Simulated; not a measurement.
# C: relaxing cell and atoms

The task, for C: one run (relaxing cell and atoms).

Method: DFT PBEsol+D3(BJ), scalar-relativistic, plane waves, PAW.

**Experimental background.**

The room-temperature lattice constants, quoted from earlier experiment, are a = 2.462 Å and c = 6.707 Å [6]. X-ray diffraction on SP-1 graphite powder gives a layer spacing of 3.36 Å [8], within 0.01 Å of half that c. A static calculation should be compared with a shorter c: cooling to low temperature removes roughly 0.04 Å, and zero-point motion accounts for a further small expansion. The in-plane constant hardly changes on cooling.

The interlayer energy scatters widely, partly because its definition varies. Thermal desorption of polyaromatic hydrocarbons gives a binding energy of 52 ± 5 meV per carbon atom, which the source identifies with the interlayer cohesive energy; it derives a cleavage energy of 61 ± 5 meV/atom from this [7]. Earlier results quoted there are 43 ± 5 meV/atom from heats of wetting and 35 meV/atom from the radial deformation of multi-wall nanotubes [7]. All these routes are indirect.

Force microscopy at 22 °C in ambient air gives average cohesion energies of 0.328 ± 0.028 J/m² for normal separation and 0.361 ± 0.014 J/m² for shear; the source suggests that friction may slightly raise the shear value [4]. Earlier measurements on micrometre-sized square mesas, quoted there, gave 0.35 and 0.37 ± 0.01 J/m², while one on much smaller circular mesas was about a third lower [4]. Energies of 0.33 to 0.37 J/m² correspond to roughly 54 to 61 meV per surface atom. They belong beside a calculated cleavage energy, not the slightly smaller cost of removing one layer.

Inelastic x-ray scattering on a single crystallite of a natural flake, with a total resolution of 3 meV, places the E2g LO mode at 196.0 meV and the B2g out-of-plane optical mode at 107.6 meV, both near Γ [3]. The out-of-phase layer mode ZO′ lies at 13.6 and 23.3 meV at 0.16 and 0.4 of the way from Γ to M [3]. Extrapolation to Γ falls about 3 meV below the 15.7 meV quoted from neutron scattering, which the source regards as agreement [3]. The two finite-wavevector points make the more direct test of a calculated dispersion.

For the electronic structure, valence-band photoemission from HOPG shows features near 3.0 eV (2p-π), 6.0 eV (2p-σ+π), 8.0 eV (2p-σ) and 10.0 eV (2s-σ) [9]. These suit comparison with a cross-section-weighted density of states, not with band energies at a single k-point. The C 1s binding energy is 284.4 ± 0.05 eV [2]. Room-temperature absorption at the carbon K edge of HOPG has π* and σ* resonances around 285 and 292 eV [5]; the core hole pulls spectral weight to lower energy than in the ground-state density of empty states.

Ellipsometry on HOPG at 23 K and 543.5 nm gives n = 2.645 ± 0.030 and k = 0.964 ± 0.037 [1]. The source lists literature values from 2.15 to 2.73 for n and from 0.57 to 1.94 for k, so k in particular is poorly settled. These are effective isotropic constants, so neither should be equated with a calculated in-plane component.

Sources

[1] "Ellipsometry with polarisation analysis at cryogenic temperatures inside a vacuum chamber" (2013, arXiv:1307.5879)
[2] "Highly Boron-Doped Graphite and Diamond Synthesized From Adamantane and Ortho-Carborane under High Pressure" (2021, arXiv:2108.04709)
[3] "The phonon dispersion of graphite by inelastic x-ray scattering" (2007, arXiv:0705.2418)
[4] "Direct measurements of interfacial adhesion in 2D materials and van der Waals heterostructures in ambient air" (2020, doi:10.1038/s41467-020-19411-7)
[5] "Defect-induced magnetism in graphite through neutron irradiation" (2014, arXiv:1410.1308)
[6] "Defect topology and annihilation by cooperative cascading movement of atoms in highly neutron irradiated graphite" (2020, arXiv:2002.05975)
[7] "The interlayer cohesive energy of graphite from thermal desorption of polyaromatic hydrocarbons" (2003, arXiv:cond-mat/0308451)
[8] "Reversible Fluorination of Graphene: towards a Two-Dimensional Wide Bandgap Semiconductor" (2010, arXiv:1005.0113)
[9] "Chemical Modification of Graphene Oxide by Nitrogenation: An X-ray Absorption and Emission Spectroscopy Study" (2017, doi:10.1038/srep42235)

Compared below:

From “The phonon dispersion of graphite by inelastic x-ray scattering”, 2007, arxiv:0705.2418, for a bulk crystal of C: lattice constant a 2.464 Å; lattice constant c 6.712 Å.

The runs below are set against these values where they give the same quantity.

### Step 1. The system as given

The structure is hexagonal, space group P6_3/mmc (No. 194). The conventional cell has a = 2.460 Å, b = 2.460 Å, c = 6.700 Å, α = 90.00°, β = 90.00°, γ = 120.00°. C (site symmetry -6m2) is surrounded by 3 C at 1.42 Å.

As a file:

```
C
1.0
     2.46000    0.00000    0.00000
    -1.23000    2.13042    0.00000
     0.00000    0.00000    6.70000
C
4
Cartesian
  0.0000 0.0000 1.6750
  0.0000 1.4203 1.6750
  0.0000 0.0000 5.0250
  1.2300 0.7101 5.0250
```

### Step 2. Relaxing cell and atoms: C, no spin

Contents of input.yaml:

```yaml
crystal:
  lattice:
    - [2.46, 0.0, 0.0]
    - [-1.23, 2.1304224933, 0.0]
    - [0.0, 0.0, 6.7]
  atoms:
    - { symbol: C, position: [0.0, 0.0, 0.25] }
    - { symbol: C, position: [0.3333333333, 0.6666666667, 0.25] }
    - { symbol: C, position: [0.0, 0.0, 0.75] }
    - { symbol: C, position: [0.6666666667, 0.3333333333, 0.75] }
scf:
  occupations: { method: gaussian, width: 0.05 }
output:
  forces: true
  stress: true
  eigenvalues: true
  write_density: true
  write_potential: true
  elf: true
  volumetric_format: npy
kpoints:
  mp_grid: { grid: [24, 24, 8] }
hamiltonian:
  xc: pbesol
  dispersion: d3bj
relax:
  f_tol: 0.01
  adjacent_minimum: "off"
  cell: { stress_tol: 0.05 }
```

On the command line:

```
$ dft run input.yaml --threads 2 --pin off --max-ram 8192MiB --backend cpu --events-out ev --progress --plain --runs-dir out
```

The program printed:

```text
Warning: RAYON_NUM_THREADS=2 ignored (pool sized by the plan → 2); use --threads N
Engine: dft, x86_64-unknown-linux-gnu
Pseudopotentials: kind: paw
Pseudopotential: C, paw, valence charge 4, recommended cutoff 420 eV (normal), C.paw
Functional definition: PBEsol
  exchange = pbesol_x
  correlation = pbesol_c
Crystal: 4 atoms, lattice volume = 35.114 Å³
Basis set: ecut = 420 eV, 665 PW (Γ), exchange–correlation on 36×36×90 points (8 copies of the dense FFT grid, shifted against one another)
Bands: 12, of which v1, the nominal top of the filled ones, is band 8 counted from 1 (7 counted from 0)
Symmetry: 24 space group operations
Space group: P63/mmc (ITA 194), of the structure as read, at distance tolerance 3.3e-5 Å
k-points: 305 of 4608
Non-local potential: C, projectors of the file, l = 0: 2, l = 1: 2, l = 2: 1
PAW form: soft (Blöchl's): semilocal exchange-correlation on the pseudo side does not see the compensation charge
PAW frozen core: C, regenerated for the run's functional, and the local potential with it (the file was generated under x = pbe(κ = 0.804, μ = 0.2195149727645171), c = pbe(β = 0.06672455060314922))
PAW one-centre angular grid: C, 110 points (default); XC on 64 Gauss nodes
Initial density: superposition of atomic densities (neutral atoms: chi_scale 0, normalization atom), corrected by the library's trained network
Initial wavefunctions: pseudopotential atomic-orbital guess
Functional: x = pbesol(κ = 0.804, μ = 0.12345679012345678), c = pbesol(β = 0.046)
SCF iter   1: F=—  HF=-987.194359 eV  |F-HF|=—  |Δ(HF+E_count)|=         —  Δρ=3.52e-3  dr2=2.84e-3  ethr=1.77e-3  ⟨swp⟩=5.7  Hψ=19948  notcnv=0
preconditioner: auto → none  [metal: Δε(μ)=0.006 eV  Ē_g=15.681 eV  σ=0.050 eV  W_gap=0.07  n_scr=4 (ndim 8)  ℏωp=25.1 eV  f_vac=0.001  D(μ)=0.17/eV (n_scr^D=0)  sad-step TF]
SCF iter   2: F=—  HF=-987.194642 eV  |F-HF|=—  |Δ(HF+E_count)|=   2.84e-4  Δρ=2.01e-3  dr2=1.09e-3  ethr=1.77e-5  ⟨swp⟩=1.9  Hψ=7599  notcnv=0
SCF iter   3: F=—  HF=-987.194727 eV  |F-HF|=—  |Δ(HF+E_count)|=   8.43e-5  Δρ=2.04e-4  dr2=9.65e-6  ethr=6.83e-6  ⟨swp⟩=2.8  Hψ=6364  notcnv=0
SCF iter   4: F=—  HF=-987.194738 eV  |F-HF|=—  |Δ(HF+E_count)|=   1.17e-5  Δρ=5.27e-5  dr2=6.45e-7  ethr=6.03e-8  ⟨swp⟩=2.0  Hψ=6080  notcnv=0
iter 5 did not close the SCF: its close was put off for the readings that it lacked (scf_convergence_deferred on its scf_iter line)
SCF iter   5: F=-987.194738 eV  HF=-987.194738 eV  |F-HF|=1.49e-9  |Δ(HF+E_count)|=   4.72e-8  Δρ=1.23e-5  dr2=2.09e-8  ethr=4.03e-9  ⟨swp⟩=2.5  Hψ=6212  notcnv=0
SCF iter   6: F=-987.194738 eV  HF=-987.194738 eV  |F-HF|=1.28e-10  |Δ(HF+E_count)|=   1.72e-9  Δρ=3.21e-6  dr2=1.46e-9  ethr=1.31e-10  ⟨swp⟩=5.9  Hψ=21741  notcnv=0
SCF 1 converged in 6 iterations: F = -987.194738 eV  dr2 = 1.46e-9
relax step   1: F+E_penalty+E_count = -987.19473834 eV  Δ(F+E_penalty+E_count) = +0.000e0 eV  max|allowed force component| = 3.978e-16 eV/Å  Δτ_max = 0.0000 Å  P = -0.808 GPa  Ω = 35.114 Å³  (6 SCF iters, dr2 threshold 1.00e-7 eV, accepted)
Crystal: 4 atoms, lattice volume = 34.641 Å³
Basis set: ecut = 420 eV, 653 PW (Γ), exchange–correlation on 36×36×90 points (8 copies of the dense FFT grid, shifted against one another)
Initial density: handed on by an earlier stage of this run
Initial wavefunctions: those handed on with the density
iter 1 solved again at ethr=9.54e-6 eV; its pass at ethr=3.10e-3 eV (dr2=1.53e-3 eV) is discarded
SCF iter   1: F=—  HF=-987.198247 eV  |F-HF|=—  |Δ(HF+E_count)|=         —  Δρ=1.92e-3  dr2=1.65e-3  ethr=9.54e-6  ⟨swp⟩=2.0  Hψ=29907  notcnv=0
preconditioner: auto → none  [metal: Δε(μ)=0.001 eV  Ē_g=15.729 eV  σ=0.050 eV  W_gap=0.01  n_scr=4 (ndim 8)  ℏωp=25.2 eV  f_vac=0.000  D(μ)=0.16/eV (n_scr^D=0)]
SCF iter   2: F=—  HF=-987.197670 eV  |F-HF|=—  |Δ(HF+E_count)|=   5.77e-4  Δρ=6.81e-4  dr2=1.79e-4  ethr=9.54e-6  ⟨swp⟩=2.9  Hψ=6122  notcnv=0
SCF iter   3: F=—  HF=-987.197634 eV  |F-HF|=—  |Δ(HF+E_count)|=   3.59e-5  Δρ=1.30e-4  dr2=2.24e-6  ethr=1.12e-6  ⟨swp⟩=2.3  Hψ=6096  notcnv=0
iter 4 did not close the SCF: its close was put off for the readings that it lacked (scf_convergence_deferred on its scf_iter line)
SCF iter   4: F=-987.197636 eV  HF=-987.197636 eV  |F-HF|=2.37e-9  |Δ(HF+E_count)|=   1.53e-6  Δρ=3.76e-6  dr2=2.59e-9  ethr=1.40e-8  ⟨swp⟩=2.3  Hψ=5542  notcnv=0
iter 5 did not close the SCF: its close was put off for the readings that it lacked (scf_convergence_deferred on its scf_iter line)
SCF iter   5: F=-987.197636 eV  HF=-987.197636 eV  |F-HF|=4.96e-11  |Δ(HF+E_count)|=   3.76e-9  Δρ=8.66e-7  dr2=1.27e-10  ethr=1.62e-11  ⟨swp⟩=2.3  Hψ=6247  notcnv=0
SCF iter   6: F=-987.197636 eV  HF=-987.197636 eV  |F-HF|=1.59e-12  |Δ(HF+E_count)|=  9.64e-11  Δρ=1.62e-7  dr2=6.72e-12  ethr=1.00e-12  ⟨swp⟩=4.5  Hψ=18494  notcnv=0
SCF 2 converged in 6 iterations: F = -987.197636 eV  dr2 = 6.72e-12
relax step   2: F+E_penalty+E_count = -987.19763589 eV  Δ(F+E_penalty+E_count) = -2.898e-3 eV  max|allowed force component| = 6.384e-16 eV/Å  Δτ_max = 0.0000 Å  P = -0.196 GPa  Ω = 34.641 Å³  energy of the carried Pulay correction = +1.800e-3 eV  (6 SCF iters, dr2 threshold 4.00e-7 eV, accepted)
Crystal: 4 atoms, lattice volume = 34.548 Å³
iter 1 solved again at ethr=6.05e-7 eV; its pass at ethr=3.10e-3 eV (dr2=9.67e-5 eV) is discarded
SCF iter   1: F=—  HF=-987.198046 eV  |F-HF|=—  |Δ(HF+E_count)|=         —  Δρ=4.04e-4  dr2=7.40e-5  ethr=6.05e-7  ⟨swp⟩=2.0  Hψ=28270  notcnv=0
preconditioner: auto → none  [metal: Δε(μ)=0.003 eV  Ē_g=15.727 eV  σ=0.050 eV  W_gap=0.03  n_scr=4 (ndim 8)  ℏωp=25.3 eV  f_vac=0.000  D(μ)=0.16/eV (n_scr^D=0)]
SCF iter   2: F=—  HF=-987.198023 eV  |F-HF|=—  |Δ(HF+E_count)|=   2.28e-5  Δρ=1.37e-4  dr2=7.74e-6  ethr=4.62e-7  ⟨swp⟩=2.8  Hψ=6086  notcnv=0
iter 3 did not close the SCF: its close was put off for the readings that it lacked (scf_convergence_deferred on its scf_iter line)
SCF iter   3: F=-987.198021 eV  HF=-987.198021 eV  |F-HF|=5.79e-8  |Δ(HF+E_count)|=   2.02e-6  Δρ=2.57e-5  dr2=8.93e-8  ethr=4.84e-8  ⟨swp⟩=2.3  Hψ=6116  notcnv=0
iter 4 did not close the SCF: its close was put off for the readings that it lacked (scf_convergence_deferred on its scf_iter line)
SCF iter   4: F=-987.198021 eV  HF=-987.198021 eV  |F-HF|=1.90e-10  |Δ(HF+E_count)|=   6.04e-8  Δρ=1.30e-6  dr2=4.47e-10  ethr=5.58e-10  ⟨swp⟩=2.3  Hψ=5612  notcnv=0
iter 5 did not close the SCF: its close was put off for the readings that it lacked (scf_convergence_deferred on its scf_iter line)
SCF iter   5: F=-987.198021 eV  HF=-987.198021 eV  |F-HF|=9.09e-12  |Δ(HF+E_count)|=  1.20e-10  Δρ=2.91e-7  dr2=1.17e-11  ethr=2.79e-12  ⟨swp⟩=2.1  Hψ=6023  notcnv=0
SCF iter   6: F=-987.198021 eV  HF=-987.198021 eV  |F-HF|=1.14e-12  |Δ(HF+E_count)|=  1.21e-11  Δρ=5.12e-8  dr2=3.76e-13  ethr=1.00e-12  ⟨swp⟩=4.8  Hψ=16596  notcnv=0
SCF 3 converged in 6 iterations: F = -987.198021 eV  dr2 = 3.76e-13
relax step   3: F+E_penalty+E_count = -987.19802085 eV  Δ(F+E_penalty+E_count) = -3.850e-4 eV  max|allowed force component| = 6.291e-16 eV/Å  Δτ_max = 0.0000 Å  P = -0.007 GPa  Ω = 34.548 Å³  energy of the carried Pulay correction = +2.154e-3 eV  (6 SCF iters, dr2 threshold 1.52e-7 eV, accepted)
[... 16 lines left out ...]
relax step   4: F+E_penalty+E_count = -987.19613855 eV  Δ(F+E_penalty+E_count) = +1.882e-3 eV  max|allowed force component| = 6.476e-16 eV/Å  Δτ_max = 0.0000 Å  P = -0.096 GPa  Ω = 34.548 Å³  stress off target by 1.57e-1 GPa  SCF on the basis re-selected at this cell (its energy is not comparable with the rows above)  (8 SCF iters)
[... 14 lines left out ...]
relax step   5: F+E_penalty+E_count = -987.19667809 eV  Δ(F+E_penalty+E_count) = -5.395e-4 eV  max|allowed force component| = 4.441e-16 eV/Å  Δτ_max = 0.0000 Å  P = +0.001 GPa  Ω = 34.420 Å³  energy of the carried Pulay correction = +4.830e-4 eV  (6 SCF iters, accepted)
iter 1 solved again at ethr=1.28e-7 eV; its pass at ethr=3.10e-3 eV (dr2=2.05e-5 eV) is discarded
SCF iter   1: F=—  HF=-987.196199 eV  |F-HF|=—  |Δ(HF+E_count)|=         —  Δρ=2.67e-5  dr2=3.46e-8  ethr=1.28e-7  ⟨swp⟩=3.7  Hψ=30647  notcnv=0
preconditioner: auto → none  [metal: Δε(μ)=0.003 eV  Ē_g=15.732 eV  σ=0.050 eV  W_gap=0.03  n_scr=4 (ndim 8)  ℏωp=25.3 eV  f_vac=0.000  D(μ)=0.16/eV (n_scr^D=0)]
SCF iter   2: F=—  HF=-987.196203 eV  |F-HF|=—  |Δ(HF+E_count)|=   3.72e-6  Δρ=1.33e-5  dr2=7.42e-9  ethr=2.16e-10  ⟨swp⟩=2.3  Hψ=6137  notcnv=0
SCF iter   3: F=—  HF=-987.196203 eV  |F-HF|=—  |Δ(HF+E_count)|=   3.56e-8  Δρ=1.01e-6  dr2=4.13e-11  ethr=4.64e-11  ⟨swp⟩=2.1  Hψ=5927  notcnv=0
iter 4 did not close the SCF: its close was put off for the readings that it lacked (scf_convergence_deferred on its scf_iter line)
SCF iter   4: F=-987.196203 eV  HF=-987.196203 eV  |F-HF|=2.50e-12  |Δ(HF+E_count)|=  2.93e-10  Δρ=8.98e-8  dr2=7.15e-13  ethr=1.00e-12  ⟨swp⟩=2.4  Hψ=5168  notcnv=0
iter 5 did not close the SCF: its close was put off for the readings that it lacked (scf_convergence_deferred on its scf_iter line)
SCF iter   5: F=-987.196203 eV  HF=-987.196203 eV  |F-HF|=4.55e-13  |Δ(HF+E_count)|=  2.96e-12  Δρ=3.49e-9  dr2=1.43e-15  ethr=1.00e-12  ⟨swp⟩=1.0  Hψ=3660  notcnv=0
iter 6 did not close the SCF: its close was put off for the readings that it lacked (scf_convergence_deferred on its scf_iter line)
SCF iter   6: F=-987.196203 eV  HF=-987.196203 eV  |F-HF|=3.41e-13  |Δ(HF+E_count)|=    0.00e0  Δρ=1.62e-9  dr2=5.87e-16  ethr=1.00e-12  ⟨swp⟩=1.0  Hψ=3660  notcnv=0
iter 7 did not close the SCF: its close was put off for the readings that it lacked (scf_convergence_deferred on its scf_iter line)
SCF iter   7: F=-987.196203 eV  HF=-987.196203 eV  |F-HF|=0.00e0  |Δ(HF+E_count)|=    0.00e0  Δρ=1.03e-9  dr2=2.46e-16  ethr=1.00e-12  ⟨swp⟩=1.0  Hψ=3660  notcnv=0
SCF iter   8: F=-987.196203 eV  HF=-987.196203 eV  |F-HF|=4.55e-13  |Δ(HF+E_count)|=  5.68e-13  Δρ=2.17e-10  dr2=8.69e-18  ethr=1.00e-12  ⟨swp⟩=2.4  Hψ=10872  notcnv=0
SCF 6 converged in 8 iterations: F = -987.196203 eV  dr2 = 8.69e-18
relax step   6: F+E_penalty+E_count = -987.19620266 eV  Δ(F+E_penalty+E_count) = +4.754e-4 eV  max|allowed force component| = 4.441e-16 eV/Å  Δτ_max = 0.0000 Å  P = -0.012 GPa  Ω = 34.420 Å³  stress off target by 3.24e-2 GPa  SCF on the basis re-selected at this cell (its energy is not comparable with the rows above)  (8 SCF iters)
basis re-selected at this cell: Δ(F+E_penalty+E_count) = +4.754e-4 eV, ΔP = -0.012 GPa vs the last step (what re-selecting the basis moved, of the pressure what is left beyond the Pulay correction that the steps carried, after the strain that the cell walked since its last selection, with what the two solves' SCF thresholds leave and, on support functions, any second-order correction that the steps lacked; it is no measure of the basis error at this ecutwfc). This SCF's stress stands 3.24e-2 GPa from its target on what of the cell is left free (relax.cell.stress_tol is 5.00e-2 GPa) and its largest allowed force component is 4.44e-16 eV/Å (relax.f_tol is 1.00e-2 eV/Å): within both
SCF converged after 8 iterations
Free energy (F): -987.196203 eV
Harris-Foulkes:  -987.196203 eV  (|F-HF|=4.55e-13)
Internal energy: -987.196000 eV  (E = F + TS)
E sigma→0 (E₀):  -987.196101 eV
Entropy (-TS):   -0.000202 eV (-0.051 meV/atom)
Fermi energy:    7.170526 eV
--- Per-component energies (eV) ---
  E_band       = -31.192085
  E_kinetic    = 363.560478
  E_local      = -590.521209  (includes V_loc(G=0)·N_el)
  E_nonlocal   = 109.714789
  E_hartree    = 175.349057
  E_xc         = -190.527865
  E_vxc        = -236.827453  (∫ρ·V_xc dr)
  E_paw        = -381.932352  (= ΣΔE_a)
  E_vpaw       = -27.816836  (= ΣTr[D̂ρ^β])
  E_aug_tail   = 0.000033  (compensation charges beyond the density's cutoff)
  E_ewald      = -472.473487
  E_disp       = -0.449846  (pairwise vdW)
  E_core_change = 0.084402  (= ΣΔE_core)
  E_smearing   = -0.000202  (= −TS)
  E_closure    = 0.000000  (closes the sum)
  Σ components = -987.196203   (vs F -987.196203, Δ=0.00e0)
--- Forces (eV/Å), atoms counted from 1 ---
  atom   1  C     -0.00000000    -0.00000000     0.00000000
  atom   2  C      0.00000000     0.00000000    -0.00000000
  atom   3  C      0.00000000     0.00000000    -0.00000000
  atom   4  C      0.00000000    -0.00000000     0.00000000
  max |Σ_I F_I| component: 2.22e-16 eV/Å
--- Stress (GPa, compression-positive) ---
       -0.001056      -0.000000       0.000000
       -0.000000      -0.001056      -0.000000
        0.000000      -0.000000      -0.032391
  P = ⅓ Tr σ = -0.0115 GPa (-0.115 kbar)
--- Band table (eV; the first three rows and the last of 305) ---
  k-point 0: bands = ["-12.5199", "-12.1604", "-1.5408", "0.6852", "4.2079", "4.2079", "4.2303", "4.2303", "11.3747", "15.5485", "15.5485", "15.6110"]
  k-point 1: bands = ["-12.5072", "-12.1752", "-1.4703", "0.5786", "4.2088", "4.2088", "4.2295", "4.2295", "11.5838", "15.5508", "15.5508", "15.6077"]
  k-point 2: bands = ["-12.4707", "-12.2168", "-1.2651", "0.2893", "4.2113", "4.2113", "4.2271", "4.2271", "12.1791", "15.5575", "15.5575", "15.6006"]
  k-point 304: bands = ["-5.3515", "-5.3515", "-5.3426", "-5.3426", "-3.4599", "-3.4599", "7.1680", "7.1680", "7.1934", "7.1934", "17.1142", "17.1142"]
--- Relaxed structure (4 steps of the walk, 4 accepted, 2 SCFs on fresh bases) ---
  F+E_penalty+E_count = -987.19620266 eV   max|allowed force component| = 4.441e-16 eV/Å   (the final SCF, on the basis selected at the relaxed cell)
  cell:  # Å, volume = 34.4201 Å³
    - [2.458237976304837, 6.751866149639289e-34, -7.716418456730615e-34]
    - [-1.2291189881524185, 2.1288965360276375, 3.440545827755318e-34]
    - [-1.0508130825246553e-33, -1.3135163531558213e-34, 6.577089269393789]
  atoms:
    - { symbol: C, position: [-2.057688365123601e-32, -3.447303470404035e-32, 0.25000000000000006] }
    - { symbol: C, position: [0.3333333333333333, 0.6666666666666667, 0.25000000000000006] }
    - { symbol: C, position: [1.8665630328872567e-32, 3.39908943585293e-32, 0.7500000000000001] }
    - { symbol: C, position: [0.6666666666666667, 0.3333333333333333, 0.7500000000000001] }
```

Wall time 11 s (2 threads of AMD EPYC 9R45 (Zen 5), shared host); peak memory 0.47 GiB.

Step by step:

```csv
step,E - E(step 1) (eV/cell),largest force component (eV/Å),pressure (GPa),volume (Å³)
1,0.0000,0.0000,-0.81,35.11
2,-0.0029,0.0000,-0.20,34.64
3,-0.0033,0.0000,-0.01,34.55
4,-0.0014,0.0000,-0.10,34.55
5,-0.0019,0.0000,0.00,34.42
6,-0.0015,0.0000,-0.01,34.42
```

Step 1 is the start. Steps 4, 6 each repeat the geometry before them on a plane-wave basis chosen anew, so the energy can jump there without any move.

|  | before | after | change |
| --- | --- | --- | --- |
| a (Å) | 2.460 | 2.458 | -0.1 % |
| b (Å) | 2.460 | 2.458 | -0.1 % |
| c (Å) | 6.700 | 6.577 | -1.8 % |
| volume (Å³/atom) | 8.78 | 8.61 | -2.0 % |
| shortest distance (Å) | 1.420 | 1.419 | -0.1 % |
| space group (0.01 Å) | P6_3/mmc | P6_3/mmc | same |

The run keeps the 24 symmetry operations of the start, so it could not have lowered the symmetry.

Density in a lattice plane of the grid's cell (edges 2.46 and 6.58 Å, at 0.000 of the third edge), which holds C.

Ten even steps from '0' (0.03 e/Å³) to '9' (1.88 e/Å³):
```
00000000
11000001
33211123
77533357
99754579
77543457
43211123
11000001
00000000
00000000
00000000
11000001
43211123
77543457
99754579
77533357
33211123
11000001
00000000
00000000
```
Columns run along the first of these edges and rows up along the second, over one cell in 8 and 20 even steps from the bottom left corner. Atoms in the plane (fractional): C at (1.00, 0.25), C at (0.00, 0.75).

ELF in the same plane.

Values, 12 rows by 6 columns:
```
0.44 0.39 0.27 0.20 0.27 0.39
0.51 0.69 0.67 0.49 0.67 0.69
0.01 0.57 0.78 0.55 0.79 0.58
0.54 0.70 0.67 0.50 0.67 0.70
0.43 0.39 0.27 0.20 0.27 0.39
0.04 0.03 0.02 0.02 0.02 0.03
0.43 0.39 0.27 0.20 0.27 0.39
0.54 0.70 0.67 0.50 0.67 0.70
0.01 0.58 0.79 0.55 0.78 0.57
0.51 0.69 0.67 0.49 0.67 0.69
0.44 0.39 0.27 0.20 0.27 0.39
0.04 0.03 0.02 0.02 0.02 0.03
```
Columns run along the first of these edges and rows up along the second, over one cell in 6 and 12 even steps from the bottom left corner. Atoms in the plane (fractional): C at (1.00, 0.25), C at (0.00, 0.75).

Both are smooth fields of the valence electrons: close to the nuclei they are not physical.

The highest ELF values outside the cores: 0.94 on the C–C line, 0.7 Å from C.

### Step 3. Summary of results

```
step  volume (Å³/atom)  pressure (GPa)  energy (eV)  gap on the mesh (eV)  time
   2              8.61             0.0     -987.196                  0.00  11 s
```

```
            quantity                                                                       value
relaxed cell, step 2  a = 2.458 Å, b = 2.458 Å, c = 6.577 Å, α = 90.00°, β = 90.00°, γ = 120.00°
```

Against the measured lattice constant a of C, 2.464 Å (quoted in “The phonon dispersion of graphite by inelastic x-ray scattering”, 2007, arxiv:0705.2418), the calculated 2.458 Å is off by -0.2 %. 2 values of this kind are on record in papers (2.463 to 2.464 Å); this one was drawn at random among those near their median. A measured lattice constant c of C is 6.712 Å (“The phonon dispersion of graphite by inelastic x-ray scattering”, 2007, arxiv:0705.2418); the calculated 6.577 Å misses it by -2.0 %. 2 values of this kind are on record in papers (6.711 to 6.712 Å); this one was drawn at random among those near their median. That is the cell relaxed with PBEsol+D3(BJ), without thermal expansion or zero-point motion.
